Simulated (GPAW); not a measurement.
Runs of GPAW 26.7.0 on TaS2. Symmetry: P-3m1, No. 164, trigonal system. Conventional cell: a = 3.350 Å, b = 3.350 Å, c = 5.860 Å, α = 90.00°, β = 90.00°, γ = 120.00°. Around Ta (site symmetry -3m) lie 6 S at 2.43 Å. S (site symmetry 3m) has 3 Ta at 2.43 Å as nearest neighbours. 

```tsv
task	level	potentials or basis	spin	cell	k mesh	smearing	band path	band points	spin axis theta (degrees)	spin axis phi (degrees)	soc after scf	gap on the mesh (eV)	pressure (GPa)	largest force (eV/Å)
single point	PBE	GPAW PAW data sets (gpaw-data 1.2.1), pw	off	as given	9 × 9 × 5	gaussian 0.03 eV	-	-	-	-	-	none	9.5	1.30
band structure	RPBE+D3(BJ)	the program's PAW data sets (release 1.2.1) made for this functional, pw	SOC, no magnetisation	as given	7 × 7 × 4	fermi-dirac 0.02 eV	GMKGALHA,LM,KH	100	54.7	45	second variation	-	-6.1	0.95
single point	revPBE+D4	the program's PAW data sets (release 1.2.1) made for this functional, pw	off	as given	9 × 9 × 5	gaussian 0.05 eV	-	-	-	-	-	none	6.0	1.38
relaxation of cell and atoms	BLYP+D4	PAW data sets generated in the run's folder for this functional, pw	off	relaxed to 2 GPa	9 × 9 × 5	fermi-dirac 0.05 eV	-	-	-	-	-	none	2.0	0.01
single point	LDA	the program's PAW data sets (release 1.2.1) made for this functional, pw	off	as given	9 × 9 × 5	gaussian 0.05 eV	-	-	-	-	-	none	1.3	0.77
band structure	PBE	GPAW PAW data sets (gpaw-data 1.2.1), pw	SOC, no magnetisation	as given	7 × 7 × 4	fermi-dirac 0.05 eV	GMKGALHA,LM,KH	100	90	45	second variation	-	(a)	1.25
relaxation of cell and atoms	PBEint	PAW data sets generated in the run's folder for this functional, pw	off	relaxed to 1 GPa	7 × 7 × 4	fermi-dirac 0.05 eV	-	-	-	-	-	none	1.1	0.01
single point	PBE	GPAW PAW data sets (gpaw-data 1.2.1), pw	off	as given	9 × 9 × 5	gaussian 0.029 eV	-	-	-	-	-	none	9.5	1.30
single point	PBE	GPAW PAW data sets (gpaw-data 1.2.1), pw	off	as given	9 × 9 × 5	gaussian 0.012 eV	-	-	-	-	-	none	9.5	1.30
single point	PBEsol	PAW data sets generated in the run's folder for this functional, pw	off	as given	9 × 9 × 5	gaussian 0.05 eV	-	-	-	-	-	none	4.7	(b)
band structure	r2SCAN	GPAW PAW data sets (gpaw-data 1.2.1), pw	off	as given	9 × 9 × 5	fermi-dirac 0.05 eV	GMKGALHA,LM,KH	100	-	-	-	-	8.0	1.02
```

Alike in all rows: cutoff (eV) 600.

Question: Fill in the values left out.

Answer: (a) 9.4; (b) 1.04.

Caveats: this functional lacks dispersion, which binds the layers, so the pressure and a relaxed spacing across them are unreliable (some runs); forces of over 1 eV/Å show positions far from the minimum, so gaps and moduli don't describe the material at rest (some runs); spin-orbit coupling was added after a scalar SCF, so levels and gaps hold it while energy, forces, pressure and moments don't (some runs); this program's spin-orbit splittings come out too wide for heavy elements (some runs); the real-space grid changes only in steps as the cell moves (some runs); the PAW data sets were made with another functional, which shifts forces and pressure a little (some runs); spin-orbit coupling is left out, which moves the levels of the heavy elements (some runs).

A k mesh can miss the band edges, and rows without SOC leave out spin-orbit coupling on Ta.

A gap of «none» marks a metal or a gap under the smearing width.

Run times: 11 timed runs behind this (inputs of 3 atoms) took 33 s to 13 min of wall time each (median 36 s), on one thread of Arm Neoverse V1 or Arm Neoverse V2. Of these: LDA single point, 33 s; revPBE+D4 single point, 35 s; PBEsol single point, 36 s; PBE band structure, 80 s; r2SCAN band structure, 3.6 min; BLYP+D4 cell relaxation, 13 min. The times give a sense of scale, and aren't a controlled comparison. The hosts were shared with other jobs, which can slow a run.
